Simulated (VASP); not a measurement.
# GaAs (P6_3mc) in VASP: further runs, part 3 of 3

VASP 6.6.1. The steps go on from the part before.

## Step 6: Elastic constants, LDA

The input, POSCAR:

```
GaAs
1.0
    3.9935904432      0.0000000000      0.0000000000
   -1.9967952216      3.4585507761      0.0000000000
    0.0000000000      0.0000000000      6.5861091900
As Ga
2 2
Direct
    0.6666666667      0.3333333333      0.8740159000
    0.3333333333      0.6666666667      0.3740159000
    0.6666666667      0.3333333333      0.4999841000
    0.3333333333      0.6666666667      0.9999841000
```

The input, INCAR.step1:

```
PREC = Accurate ; ENCUT = 600
EDIFF = 1E-8 ; ISMEAR = -1
SIGMA = 0.05 ; LREAL = F
LASPH = T ; NELM = 100
ALGO = Normal ; ISIF = 3
LWAVE = F ; LCHARG = F
IBRION = 2 ; NSW = 40
EDIFFG = -0.002
```

The input, INCAR.step2:

```
PREC = Accurate ; ENCUT = 600
EDIFF = 1E-8 ; ISMEAR = -1
SIGMA = 0.05 ; LREAL = F
LASPH = T ; NELM = 100
ALGO = Normal ; ISIF = 3
LWAVE = F ; LCHARG = F
IBRION = 6 ; NFREE = 2
POTIM = 0.015 ; NSW = 1
```

The input, KPOINTS:

```
Automatic mesh
0
Gamma
  6 6 3
```

Potentials or basis: VASP PAW LDA potentials, release 64 (As, Ga_d).

Started as:

```sh
$ cat potpaw_LDA.64/As/POTCAR potpaw_LDA.64/Ga_d/POTCAR > POTCAR
$ cp INCAR.step1 INCAR
$ mpirun -np 1 vasp_std > vasp.out
$ cp CONTCAR POSCAR
$ cp INCAR.step2 INCAR
$ mpirun -np 1 vasp_std > vasp.out
```

OUTCAR:

```text
PREC = Accurate
   ENCUT = 600
   EDIFF = 1E-8
   ISMEAR = -1
   LREAL = F
   LASPH = T
   NELM = 100
   ISIF = 3
   IBRION = 6
   NFREE = 2
   POTIM = 0.015
   NSW = 1

 ion  position               nearest neighbor table
   1  0.667  0.333  0.874-   4 2.43   4 2.43   4 2.43   3 2.44
   2  0.333  0.667  0.374-   3 2.43   3 2.43   3 2.43   4 2.44
   3  0.667  0.333  0.500-   2 2.43   2 2.43   2 2.43   1 2.44
   4  0.333  0.667  0.000-   1 2.43   1 2.43   1 2.43   2 2.44

  LATTYP: Found a hexagonal cell.
 ALAT       =     3.9540524124
 C/A-ratio  =     1.6480852324

  Lattice vectors:

 A1 = (   3.9540524124,   0.0000000000,   0.0000000000)
 A2 = (  -1.9770262062,   3.4243098370,   0.0000000000)
 A3 = (   0.0000000000,   0.0000000000,   6.5166153891)

Analysis of symmetry for initial positions (statically):
=====================================================================
 Subroutine PRICEL returns:
 Original cell was already a primitive cell.

 Routine SETGRP: Setting up the symmetry group for a
 hexagonal supercell.

 Subroutine GETGRP returns: Found 12 space group operations
 (whereof  6 operations were pure point group operations)
 out of a pool of 24 trial point group operations.

The static configuration has the point symmetry C_3v.
 The point group associated with its full space group is C_6v.
[... 729 lines left out ...]
      4     -10.9486      2.00000
      5     -10.9245      2.00000
      6     -10.9245      2.00000
[... 445 lines left out ...]
  FREE ENERGIE OF THE ION-ELECTRON SYSTEM (eV)
  ---------------------------------------------------
  free  energy   TOTEN  =       -19.1997746488 eV

  energy  without entropy=      -19.1996811656  energy(sigma->0) =      -19.19972791

 INTERNAL STRAIN TENSORS FROM STRAINED CELLS
 ============================================

 INTERNAL STRAIN TENSOR FOR ION    1 for displacements in x,y,z  (eV/Angst):
          X           Y           Z          XY          YZ          ZX
  --------------------------------------------------------------------------------
  x     0.00000    -0.00000     0.00000     7.21086     0.00000     5.07314
  y     7.23596    -7.25271    -0.00000    -0.00002     5.07326     0.00001
  z     4.58979     4.59859    -8.27109     0.00038     0.00277     0.00014

 INTERNAL STRAIN TENSORS FROM DISPLACED ATOMS
 ============================================

 INTERNAL STRAIN TENSOR FOR ION    1 for displacements in x,y,z  (eV/Angst):
          X           Y           Z          XY          YZ          ZX
  --------------------------------------------------------------------------------
  x     0.00000    -0.00000     0.00000     7.21158    -0.00000     5.07551
  y     7.21158    -7.21158     0.00000     0.00000     5.07551     0.00000
  z     4.54981     4.54981    -8.26024     0.00000     0.00000     0.00000

 INTERNAL STRAIN TENSOR FOR ION    4 for displacements in x,y,z  (eV/Angst):
          X           Y           Z          XY          YZ          ZX
  --------------------------------------------------------------------------------
  x     0.00000     0.00000     0.00000    -6.17660     0.00000    -5.06907
  y    -6.17660     6.17660    -0.00000    -0.00000    -5.06907     0.00000
  z    -4.56517    -4.56517     8.25342     0.00000     0.00000     0.00000

 Eigenvectors and eigenvalues of the dynamical matrix
 ----------------------------------------------------

   1 f  =    8.106663 THz    50.935668 2PiTHz  270.409180 cm-1    33.526450 meV
             X         Y         Z           dx          dy          dz
      1.977026  1.141437  5.695181    -0.491100    0.000006    0.000000
     -0.000000  2.282873  2.436873    -0.491100    0.000006    0.000000
      1.977026  1.141437  3.258649     0.508744   -0.000007   -0.000000
     -0.000000  2.282873  0.000341     0.508744   -0.000007   -0.000000
[... 71 lines left out ...]
  12 f/i=    0.003564 THz     0.022390 2PiTHz    0.118866 cm-1     0.014738 meV
             X         Y         Z           dx          dy          dz
      1.977026  1.141437  5.695181    -0.000000    0.000000    0.509123
     -0.000000  2.282873  2.436873    -0.000000    0.000000    0.509123
      1.977026  1.141437  3.258649    -0.000000    0.000000    0.490707
     -0.000000  2.282873  0.000341    -0.000000    0.000000    0.490707

--------------------------------------------------------------------------------------------------------

 ELASTIC MODULI CONTR FROM IONIC RELAXATION (kBar)
 Direction    XX          YY          ZZ          XY          YZ          ZX
 --------------------------------------------------------------------------------
 XX        -277.1278    120.1577    142.1917      0.0000      0.0000     -0.0000
 YY         120.1577   -277.1278    142.1917     -0.0000     -0.0000      0.0000
 ZZ         142.1917    142.1917   -257.6092      0.0000      0.0000      0.0000
 XY           0.0000     -0.0000      0.0000   -198.6427      0.0000     -0.0000
 YZ           0.0000     -0.0000      0.0000      0.0000    -96.2135     -0.0000
 ZX          -0.0000      0.0000      0.0000     -0.0000     -0.0000    -96.2135
 --------------------------------------------------------------------------------

 TOTAL ELASTIC MODULI (kBar)
 Direction    XX          YY          ZZ          XY          YZ          ZX
 --------------------------------------------------------------------------------
 XX        1412.6508    489.1732    306.5105      0.0000      0.0000     -0.0000
 YY         489.1732   1412.6508    306.5105     -0.0000     -0.0000      0.0000
 ZZ         306.5105    306.5105   1654.6171      0.0000      0.0000      0.0000
 XY           0.0000     -0.0000      0.0000    461.7388      0.0000     -0.0000
 YZ           0.0000     -0.0000      0.0000      0.0000    363.3588     -0.0000
 ZX          -0.0000      0.0000      0.0000     -0.0000     -0.0000    363.3588
 --------------------------------------------------------------------------------
```

OUTCAR.step1:

```text
PREC = Accurate
   ENCUT = 600
   EDIFF = 1E-8
   ISMEAR = -1
   LREAL = F
   LASPH = T
   NELM = 100
   ISIF = 3
   IBRION = 2
   NSW = 40
   EDIFFG = -0.002

 ion  position               nearest neighbor table
[... 786 lines left out ...]
 fundamental gap:      0.5141805668
 Fermi energy:         4.4124321174

 k-point     1 :       0.0000    0.0000    0.0000
  band No.  band energies     occupation
      1     -11.0355      2.00000
      2     -10.9516      2.00000
      3     -10.9472      2.00000
      4     -10.9472      2.00000
      5     -10.9337      2.00000
      6     -10.9337      2.00000
[... 370 lines left out ...]
  FREE ENERGIE OF THE ION-ELECTRON SYSTEM (eV)
  ---------------------------------------------------
  free  energy   TOTEN  =       -19.2014404896 eV

  energy  without entropy=      -19.2013399372  energy(sigma->0) =      -19.20139021

 reached required accuracy - stopping structural energy minimisation
```

Wall time 13 min (1 thread of Intel Xeon Platinum 8375C at 2.90GHz (Ice Lake), shared host); peak memory 0.37 GiB.

What came out:

| Item | Value |
| --- | --- |
| Relaxed volume | 22.06 Å³/atom |
| Relaxed cell | a = 3.954 Å, b = 3.954 Å, c = 6.517 Å, α = 90.00°, β = 90.00°, γ = 120.00° |
| Space group after relaxing (to 0.05 Å) | P6_3mc (No. 186) |
| Voigt bulk modulus | 74 GPa |
| Highest phonon frequency at Γ, LO-TO splitting left out | 270 cm⁻¹ |

The path:
```csv
step,energy change (eV),largest force (eV/Å),pressure (GPa),volume (Å³)
1,0.0000,0.0054,-2.10,90.97
2,-0.0150,0.0062,1.00,87.09
3,-0.0185,0.0059,-0.01,88.23
4,-0.0185,0.0058,0.06,88.18
5,-0.0185,0.0002,-0.03,88.27
6,-0.0185,0.0023,0.00,88.24
7,-0.0185,0.0007,0.00,88.23
```

Final structure:
```cif
data_structure
_symmetry_space_group_name_H-M 'P 1'
_symmetry_Int_Tables_number 1
_cell_length_a 3.9541
_cell_length_b 3.9541
_cell_length_c 6.5166
_cell_angle_alpha 90.000
_cell_angle_beta 90.000
_cell_angle_gamma 120.000
_cell_volume 88.23
loop_
_atom_site_label
_atom_site_type_symbol
_atom_site_fract_x
_atom_site_fract_y
_atom_site_fract_z
_atom_site_occupancy
As1 As 0.66667 0.33333 0.87395 1
As2 As 0.33333 0.66667 0.37395 1
Ga1 Ga 0.66667 0.33333 0.50005 1
Ga2 Ga 0.33333 0.66667 0.00005 1
```

Phonon frequencies in cm⁻¹ (negative: imaginary):
| q point | frequencies |
| --- | --- |
| (0.000, 0.000, 0.000) | 0 0 0 54 54 207 238 258 258 269 270 270 |

Elastic tensor in Voigt notation (GPa, in the Cartesian axes of the cell as first typed):
```
141  49  31   0   0   0
 49 141  31   0   0   0
 31  31 165   0   0   0
  0   0   0  36   0   0
  0   0   0   0  36   0
  0   0   0   0   0  46
```

Clamped-ion elastic tensor (GPa):
```
169  37  16   0   0   0
 37 169  16   0   0   0
 16  16 191   0   0   0
  0   0   0  46   0   0
  0   0   0   0  46   0
  0   0   0   0   0  66
```

## Step 7: The reference run

An earlier run on the cell as given: functional PBEsol; potentials or basis VASP PAW PBE potentials, release 64 (As, Ga_d); cutoff 520 eV; k mesh 8 × 8 × 4; occupations fermi-dirac, width 0.05 eV; no spin polarisation.

* Pressure: -0.2 GPa
* Largest force: 0.007 eV/Å
* Band gap on the k mesh: 0.41 eV, direct

## Step 8: Overview

```csv
task,level,potentials or basis,cell,k mesh,cutoff (eV),ions in elastic constants,ladder,gap on the mesh (eV)
band structure,PBE,"VASP PAW PBE potentials, release 64 (As, Ga_d)",as given,8 × 8 × 4,520,-,-,0.47
band structure,PBE,"VASP PAW PBE potentials, release 54 (As, Ga_d)",as given,8 × 8 × 4,520,-,-,0.47
band structure,PBE,"VASP PAW PBE potentials, release 54 (As, Ga)",as given,8 × 8 × 4,500,-,-,0.53
phonons,LDA,"VASP PAW LDA potentials, release 64 (As, Ga_d)",relaxed,6 × 6 × 3,600,-,-,-
elastic constants,LDA,"VASP PAW LDA potentials, release 64 (As, Ga_d)",relaxed,6 × 6 × 3,600,relaxed,-,-
single point,PBEsol,"VASP PAW PBE potentials, release 64 (As, Ga_d)",as given,8 × 8 × 4,520,-,free,0.41
```

Alike in all rows: no spin polarisation; smearing fermi-dirac 0.05 eV.

Caveats: the PAW data sets were made with another functional, which shifts forces and pressure a little (some runs).

Absolute energies hang on the potentials; compare differences alone.
